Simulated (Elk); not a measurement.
# Where the states of Mg lie

```yaml
crystal:
  lattice:
    - [3.05030, 0.00000, 0.00000]
    - [-1.52515, 2.64164, 0.00000]
    - [0.00000, 0.00000, 3.04484]
  atoms:
    - { symbol: Mg, position: [0.00000, 0.00000, 0.00000] }
```

Structure from Materials Project entry mp-1055956 (possibly hypothetical), not relaxed further.

These are results of Elk 11.2.3 with local patches, DFT, PBE, all-electron APW+lo, Dirac cores, scalar-relativistic bands, not measurements.

Sampling and basis: a Γ-centred 11×11×9 k mesh, Fermi–Dirac smearing of 0.0272 eV, R·Kmax = 8 on the mean sphere radius, lmax = 10, no spin polarisation; local orbitals for empty d or f shells were added to the species files; no run of a second program bears this one out, and levels, gaps and moments can depend on Elk's basis and start.

States per eV and cell, averaged over 0.4 eV, from -6.7 to 6.6 eV, with energies (bin centres) from the Fermi level; empty bins are left out. The partial columns, the largest 4 alone, are parts inside the muffin-tin spheres by angular momentum, or the part between the spheres (interstitial), summed over atoms of an element.

```tsv
E (eV)	total	interstitial	Mg p	Mg s	Mg d
-6.6	0.03	0.02	0.00	0.01	0.00
-6.2	0.09	0.07	0.00	0.02	0.00
-5.8	0.14	0.11	0.00	0.03	0.00
-5.4	0.18	0.13	0.01	0.04	0.00
-5.0	0.21	0.16	0.01	0.04	0.00
-4.7	0.24	0.18	0.01	0.05	0.00
-4.3	0.26	0.19	0.01	0.05	0.00
-3.9	0.28	0.21	0.02	0.05	0.00
-3.5	0.32	0.24	0.02	0.06	0.00
-3.1	0.35	0.26	0.03	0.06	0.00
-2.7	0.35	0.26	0.03	0.06	0.00
-2.3	0.37	0.28	0.04	0.05	0.00
-2.0	0.39	0.30	0.04	0.05	0.00
-1.6	0.42	0.32	0.05	0.05	0.00
-1.2	0.40	0.30	0.05	0.04	0.00
-0.8	0.38	0.29	0.05	0.04	0.01
-0.4	0.41	0.30	0.05	0.04	0.01
0.0	0.45	0.34	0.06	0.05	0.01
0.4	0.51	0.38	0.07	0.05	0.01
0.7	0.52	0.39	0.07	0.05	0.01
1.1	0.52	0.38	0.07	0.04	0.01
1.5	0.55	0.41	0.08	0.04	0.02
1.9	0.66	0.49	0.11	0.04	0.02
2.3	0.64	0.47	0.10	0.04	0.02
2.7	0.55	0.40	0.09	0.03	0.02
3.1	0.41	0.30	0.06	0.03	0.02
3.4	0.44	0.32	0.06	0.03	0.02
3.8	0.58	0.43	0.08	0.04	0.03
4.2	0.63	0.46	0.09	0.04	0.04
4.6	0.64	0.47	0.08	0.04	0.04
5.0	0.64	0.47	0.08	0.03	0.05
5.4	0.62	0.46	0.08	0.03	0.05
5.8	0.61	0.45	0.07	0.03	0.05
6.1	0.60	0.45	0.07	0.03	0.05
6.5	0.62	0.46	0.07	0.03	0.06
```

Cost: the Elk run behind this took 10 s of wall time on one thread of Intel Xeon 6975P-C (Granite Rapids). The command was `OMP_NUM_THREADS=1 elk`. The host was shared with other jobs, which can slow a run.
